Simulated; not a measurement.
Se on a Si site in Si

Computed with DFT PBE, scalar-relativistic, plane waves, PAW. (420 eV cutoff, 3×3×3 k-mesh, Gaussian smearing of 0.01 eV, collinear spin in charge +1 alone)

Host crystal, relaxed:

```xyz
2
Lattice="0.0000 2.7350 2.7350 2.7350 0.0000 2.7350 2.7350 2.7350 0.0000" Properties=species:S:1:pos:R:3 pbc="T T T"
Si    4.1026    4.1026    4.1026
Si    2.7350    2.7350    2.7350
```

Supercell of 32 atoms, rows in host cell vectors: -1 3 -1; 3 -1 -1; -1 -1 -1. Atoms relax at the host's cell from a start displaced at random by 0.06 Å near the defect, so other minima may exist. The cell is small, so energies carry finite-size errors of tenths of an eV. The host's Kohn–Sham gap is 0.61 eV.

Defect: Se on a Si site, charge +2.

Command:

```bash
dft run input.yaml --threads 4 --pin off --max-ram 8192MiB --backend cpu --events-out ev --progress --plain --runs-dir out
```

The input:

```yaml
crystal:
  lattice:
    - [5.4700937624, -5.4700937624, 5.4700937624]
    - [-5.4700937624, 5.4700937624, 5.4700937624]
    - [-5.4700937624, -5.4700937624, -5.4700937624]
  atoms:
    - { symbol: Se, position: [0.2544601551, -0.0003302473, -4.54988e-05] }
    - { symbol: Si, position: [0.4991956749, -0.0006952969, 0.7460221077] }
    - { symbol: Si, position: [0.7502688333, -0.0006862053, 0.4997844876] }
    - { symbol: Si, position: [-0.0034350169, 0.248177401, -0.000210564] }
    - { symbol: Si, position: [0.2504008082, 0.2481441173, 0.7460073064] }
    - { symbol: Si, position: [-0.0034315144, -0.0006772726, 0.2486633649] }
    - { symbol: Si, position: [0.7503039664, 0.4993125321, -0.0002092084] }
    - { symbol: Si, position: [0.5042520701, 0.2532622975, 0.502522636] }
    - { symbol: Si, position: [0.7529459784, 0.2531088202, 0.2535933521] }
    - { symbol: Si, position: [0.0015494919, 0.4966366776, 0.7509868123] }
    - { symbol: Si, position: [0.4992081791, 0.7455318744, -0.0002155438] }
    - { symbol: Si, position: [0.2501884925, 0.4992810263, 0.4997533648] }
    - { symbol: Si, position: [0.7477526095, 0.75049445, 0.7509654687] }
    - { symbol: Si, position: [0.5042258743, 0.5019915061, 0.2537009906] }
    - { symbol: Si, position: [0.0015167773, 0.7505089437, 0.4970758811] }
    - { symbol: Si, position: [0.2504181561, 0.7455261013, 0.2486370894] }
    - { symbol: Si, position: [0.2519808224, -0.0009505181, 0.268168197] }
    - { symbol: Si, position: [0.5143454121, -0.0004161417, 0.0013539264] }
    - { symbol: Si, position: [0.7498898154, -0.0006731629, 0.7491658657] }
    - { symbol: Si, position: [0.0004356944, 0.2499098739, 0.2503822569] }
    - { symbol: Si, position: [0.249314399, 0.2659319382, 6.51006e-05] }
    - { symbol: Si, position: [-0.0003326528, -0.0006348979, 0.4993421013] }
    - { symbol: Si, position: [0.7508546731, 0.4998128055, 0.2496313563] }
    - { symbol: Si, position: [0.5010427691, 0.2499421243, 0.7499600052] }
    - { symbol: Si, position: [0.7508633976, 0.2491867947, 0.5003167534] }
    - { symbol: Si, position: [-0.0002954656, 0.4988728403, -0.0001659536] }
    - { symbol: Si, position: [0.5010343121, 0.749445755, 0.2504060022] }
    - { symbol: Si, position: [0.2503744193, 0.4988117516, 0.7491726908] }
    - { symbol: Si, position: [0.749910826, 0.7486962449, -0.0001952585] }
    - { symbol: Si, position: [0.5001213173, 0.4998815133, 0.5003515114] }
    - { symbol: Si, position: [-0.0158776788, 0.7273146359, 0.7279675039] }
    - { symbol: Si, position: [0.2503560149, 0.7486969906, 0.4992918745] }
  host:
    lattice:
      - [0.0, 2.7350468812, 2.7350468812]
      - [2.7350468812, 0.0, 2.7350468812]
      - [2.7350468812, 2.7350468812, 0.0]
    atoms:
      - { symbol: Si, position: [0.75, 0.75, 0.75] }
      - { symbol: Si, position: [0.5, 0.5, 0.5] }
total_charge: 2
basis:
  ecutwfc: 420
  xc_grid: 2
kpoints:
  mp_grid: { grid: [3, 3, 3], shift: [0.0, 0.0, 0.0] }
hamiltonian:
  xc: pbe
scf:
  occupations: { method: gaussian, width: 0.01 }
output:
  forces: true
  stress: false
  eigenvalues: true
  charged_corrections:
    defect_position: [0.25, 0.0, 0.0]
    epsilon: [[12.9823, 0.0, 0.0], [0.0, 12.9823, 0.0], [0.0, 0.0, 12.9823]]
  write_density: true
  write_potential: true
  elf: true
  volumetric_format: npy
relax:
  adjacent_minimum: "off"
  f_tol: 0.025
  max_steps: 45
```

From the output:

```
Warning: RAYON_NUM_THREADS=4 ignored (pool sized by the plan → 4); use --threads N
Crystal: 32 atoms, lattice volume = 654.703 Å³
Basis set: ecut = 420 eV, 12839 PW (Γ), exchange–correlation on 128×128×128 points (8 copies of the dense FFT grid, shifted against one another)
Bands: 101, of which v1, the nominal top of the filled ones, is band 69 counted from 1 (68 counted from 0)
Symmetry: 1 space group operations
Space group: P1 (ITA 1), of the structure as read, at distance tolerance 8.7e-5 Å
k-points: 14 of 27 (time reversal used)
relax step   1: F+E_penalty+E_count = -25191.34166769 eV  Δ(F+E_penalty+E_count) = +0.000e0 eV  max|allowed force component| = 7.123e-1 eV/Å  Δτ_max = 0.0000 Å
relax step   2: F+E_penalty+E_count = -25191.37985780 eV  Δ(F+E_penalty+E_count) = -3.819e-2 eV  max|allowed force component| = 1.700e-1 eV/Å  Δτ_max = 0.0458 Å
relax step   3: F+E_penalty+E_count = -25191.38461880 eV  Δ(F+E_penalty+E_count) = -4.761e-3 eV  max|allowed force component| = 3.341e-3 eV/Å  Δτ_max = 0.0282 Å
relax step   4: F+E_penalty+E_count = -25191.38461886 eV  Δ(F+E_penalty+E_count) = -5.595e-8 eV  max|allowed force component| = 3.333e-3 eV/Å  Δτ_max = 0.0000 Å
SCF converged after 3 iterations
Free energy (F): -25191.384619 eV
E sigma→0 (E₀):  -25191.384619 eV
Fermi energy:    6.149968 eV
```

The relaxation gained 0.04 eV in 4 steps. Time: 3.1 min on 4 threads of Intel(R) Xeon(R) Processor @ 2.10GHz (Emerald Rapids), on a shared host, peak memory 2 GiB.